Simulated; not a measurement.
Mg2Ge:

```
Ge Mg
1.0
     0.00000    3.18900    3.18900
     3.18900    0.00000    3.18900
     3.18900    3.18900    0.00000
Ge Mg
1 2
Direct
  0.00000 0.00000 0.00000
  0.75000 0.75000 0.75000
  0.25000 0.25000 0.25000
```

Base run:

| Item | Value |
| --- | --- |
| Program | unnamed code |
| Functional | PBEsol |
| Potentials or basis | all-electron LAPW, scalar-relativistic |
| Cutoff | 178 eV (chosen from the basis error) |
| Basis error allowed | 0.002 eV/atom |
| k mesh | 7 × 7 × 7 |
| Occupations | fermi-dirac, width 0.05 eV |
| Spin | no spin polarisation |

Its results: band gap on the k mesh 0.22 eV, indirect (least direct gap 1.00 eV); pressure -0.4 GPa.

**Question.** The run is repeated on the same cell with these changes: functional from PBEsol to LDA. What comes out?

**Answer.** Band gap on the k mesh 0.27 eV, indirect (least direct gap 0.91 eV); pressure -2.2 GPa.

LDA binds more tightly than PBEsol, so the same cell stands under less pressure.

Caveats: the mesh misses the band edges, which the band path finds closer together.

Wall-clock times with 3 atoms in the input: PBEsol band structure, 5.5 s; LDA band structure, 5.8 s. They ran on 2 threads of AMD EPYC 7R43 (Zen 3). Each time covers all that its run computed. The hosts were shared with other jobs. The program was a development build.
